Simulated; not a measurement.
## GaAs under changes of volume

One of the cells (19.367 Å³/atom); the others are scaled copies at fixed shape and fractional positions:

```xyz
2
Lattice="-2.4781 2.6317 1.4848 2.4781 -2.6317 1.4848 2.4781 2.6317 -1.4848" Properties=species:S:1:pos:R:3 pbc="T T T"
As    0.0000    0.0000    2.8284
Ga    0.0000    2.6317    0.3031
```

Measurements of this composition are mostly on another form, of space group No. 216.

```yaml
Program: an electronic-structure code
Functional: LDA
Potentials_or_basis: all-electron LAPW, scalar-relativistic
Cutoff: 254 eV (chosen from the basis error)
Basis_error_allowed: 0.001 eV/atom
k_mesh: 10 × 10 × 10
Occupations: fermi-dirac, width 0.05 eV
Spin: no spin polarisation
```

```csv
volume (Å³/atom),energy over the lowest point (meV/atom),pressure (GPa),largest force (eV/Å)
18.205,0.00,-1.6,0.023
18.592,5.69,-3.1,0.025
18.979,14.71,-4.4,0.027
19.367,?,?,?
19.754,41.38,-6.6,0.030
20.141,58.38,-7.5,0.032
20.529,77.42,-8.2,0.033
```

**Question.** What does the run at 19.367 Å³/atom give?

**Answer.** Energy over the lowest point 26.72 meV/atom; pressure -5.5 GPa; largest force 0.029 eV/Å.

Worked out: A Birch-Murnaghan fit of order 3 (a polynomial in V^(-2/3)) to the other rows has its minimum at 17.83 Å³/atom, just outside them, with B0 = V·E''(V) = 81 GPa and B' = 4.6 at fixed shape and positions, which overstates the stiffness. It gives 26.75 meV/atom at 19.367 Å³/atom, against the run's 26.72, and -dE/dV = -5.5 GPa, against -5.5.

Energies are extrapolated to zero smearing.

Time and hardware: 7 timed runs behind this (LDA single point; inputs of 2 atoms) needed 1.9 to 2 min of wall time each (median 1.9 min), on one thread of Arm Neoverse N1. Launch command: `dft run input.yaml --threads 1 --pin off --max-ram 3072MiB --backend cpu --events-out ev --progress --plain --runs-dir out`. The hosts were shared with other jobs. The program was a development build.
